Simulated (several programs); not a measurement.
**PbI₂ (P6_3mc) from semi-empirical methods to plane-wave DFT**

PbI₂ (started from an entry of an open crystallographic database), relaxed with r2SCAN+rVV10 in the unnamed code, was computed with several methods. Space group P6_3mc (No. 186), hexagonal; a = 4.561 Å, c = 14.130 Å in the conventional setting, 42.43 Å³ an atom. Pb is surrounded by 6 I at 3.24 Å; I is surrounded by 3 Pb at 3.24 Å. Spin-unpolarised throughout; all numbers are computed.

```yaml
crystal:
  lattice:
    - [4.56145, 0.00000, 0.00000]
    - [-2.28072, 3.95033, 0.00000]
    - [0.00000, 0.00000, 14.12968]
  atoms:
    - { symbol: Pb, position: [0.33333, 0.66667, 0.00002] }
    - { symbol: Pb, position: [0.66667, 0.33333, 0.50002] }
    - { symbol: I, position: [0.33333, 0.66667, 0.36686] }
    - { symbol: I, position: [0.66667, 0.33333, 0.86686] }
    - { symbol: I, position: [0.00000, 0.00000, 0.63312] }
    - { symbol: I, position: [0.00000, 0.00000, 0.13312] }
```

Gaps and times are for a single point on this cell; volume and bulk modulus come from each method's own relaxation or energy curve at fixed shape, which is too stiff where a cell has free coordinates or axes. Times are rough, from shared hosts (AMD EPYC 7R13 Processor; Arm Neoverse V2; NVIDIA H100 80GB HBM3), and each method has its own mesh and cell size. A double dagger marks a value from a curve with shape and coordinates held. A star marks a curve whose lowest point is an end point. PM6 (MOPAC), PM7 (MOPAC), GFN1-xTB (tblite), GFN2-xTB (tblite) treat a cluster of cells at its zone centre, which samples few k points: where these miss a band edge, the gap comes out too large for that reason alone. Gaps from k meshes are read at a limited set of points (mesh, symmetry points, PBE's band edges), so each method's own least gap may be somewhat smaller. xTB and the PM methods were fitted mostly to molecules, and can miss a solid's gap by electronvolts. Minimal bases can be far off for gaps. Times of the plane-wave ladder aren't listed, since it ran on unlike processors and cards. Curves at held shape can't give the bulk modulus of a layered or molecular crystal, so none is listed. GLLB-SC's gap includes the derivative discontinuity. d marks a direct gap, i an indirect one (no mark: not told apart), a dash a value that wasn't computed or didn't pass its checks.

```
                              method              kind  gap (eV)  own volume (Å³/atom)  bulk modulus (GPa)  atoms computed  processor time
                          PBE-D3(BJ)         semilocal         –                 41.93                   –               6               –
                        r2SCAN+rVV10         semilocal         –                 42.43                   –               6               –
                              PBE-D4         semilocal         –                 41.77                   –               6               –
                   GFN1-xTB (tblite)     tight binding      3.01                39.40‡                   –         cluster               –
                   GFN2-xTB (tblite)     tight binding      4.74               38.37*‡                   –         cluster               –
light PBE (260 eV and a coarse mesh)  light plane-wave    2.25 d                     –                   –               6           4.1 s
                         PM6 (MOPAC)    semi-empirical      4.93                     –                   –         cluster               –
                         PM7 (MOPAC)    semi-empirical      6.63               37.72*‡                   –         cluster               –
                      PBE/SZV (CP2K)       small basis    2.38 d               47.08*‡                   –               6               –
                             PBE+SOC         semilocal    1.44 d                     –                   –               6               –
                                 LDA         semilocal    2.06 d                     –                   –               6               –
                     PBE/DZVP (CP2K)       small basis    2.22 d                44.53‡                   –               6               –
                                 PBE         semilocal    2.24 d                     –                   –               6               –
                              r2SCAN         semilocal    2.64 d                     –                   –               6               –
                               HSE06            hybrid    2.94 d                     –                   –               6               –
                                PBE0            hybrid    3.58 d                     –                   –               6               –
                            DDH-PBE0            hybrid    3.12 d                     –                   –               6               –
                        Hartree-Fock    exact exchange    8.09 d                     –                   –               6               –
                      GLLB-SC (GPAW)   model potential      3.73                     –                   –               6               –
```

Against HSE06 (2.94 eV) and with closed or daggered gaps left aside, the nearest gap at the points sampled is that of GFN1-xTB (tblite) (+0.07 eV) and the farthest that of Hartree-Fock (+5.15 eV). HSE06 is only a yardstick of convenience, and nearness to it can be luck.

Only the rows marked +SOC include spin-orbit coupling.
